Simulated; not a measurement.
TaS2 under changes of volume

One of the cells (20.191 Å³/atom); the others are scaled copies at fixed shape and fractional positions:

```
CELL_PARAMETERS angstrom
3.33852 0.00000 0.00000
-1.66926 2.89124 0.00000
0.00000 0.00000 12.55107
ATOMIC_POSITIONS crystal
Ta 0.00000 0.00000 0.75000
Ta 0.00000 0.00000 0.25000
S 0.33333 0.66667 0.37347
S 0.66667 0.33333 0.87347
S 0.66667 0.33333 0.62653
S 0.33333 0.66667 0.12653
```

The cell is a database's computed one.

```yaml
Program: an electronic-structure code
Functional: PBE
Potentials_or_basis: built-in PAW
Cutoff: "420 eV (not typed: the program's choice for these potentials)"
k_mesh: 9 × 9 × 3
Occupations: fermi-dirac, width 0.05 eV
Spin: no spin polarisation
```

| volume (Å³/atom) | energy over the lowest point (meV/atom) | pressure (GPa) | largest force (eV/Å) |
| --- | --- | --- | --- |
| 18.980 | 43.59 | 10.5 | 1.231 |
| 19.384 | 21.44 | 7.2 | 0.860 |
| 19.788 | 7.31 | 4.2 | 0.516 |
| 20.191 | 0.40 | 1.4 | 0.197 |
| 20.595 | 0.00 | -1.0 | 0.099 |
| 20.999 | ? | ? | ? |
| 21.403 | 16.23 | -5.2 | 0.627 |

Problem. What does the run at 20.999 Å³/atom give?

Solution. Energy over the lowest point 5.47 meV/atom; pressure -3.2 GPa; largest force 0.373 eV/Å.

Worked out: A Birch-Murnaghan fit of order 3 (a polynomial in V^(-2/3)) to the other rows has its minimum at 20.42 Å³/atom with B0 = V·E''(V) = 123 GPa and B' = 4.2 at fixed shape and positions, which overstates the stiffness. It gives 5.46 meV/atom at 20.999 Å³/atom, against the run's 5.47, and -dE/dV = -3.3 GPa, against -3.2.

Energies are extrapolated to zero smearing.

Caveats: this functional lacks dispersion, which binds the layers, so the pressure and a relaxed spacing across them are unreliable; forces of over 1 eV/Å show positions far from the minimum, so gaps and moduli don't describe the material at rest (some runs).

Cost: 7 timed runs behind this (PBE single point; inputs of 6 atoms) took 2.1 to 3.2 s of wall time each (median 2.3 s), on 2 threads of Arm Neoverse V2. Launch command: `dft run input.yaml --threads 2 --pin off --max-ram 5120MiB --backend cpu --events-out ev --progress --plain --runs-dir out`. The hosts were shared with other jobs. The program was a development build.
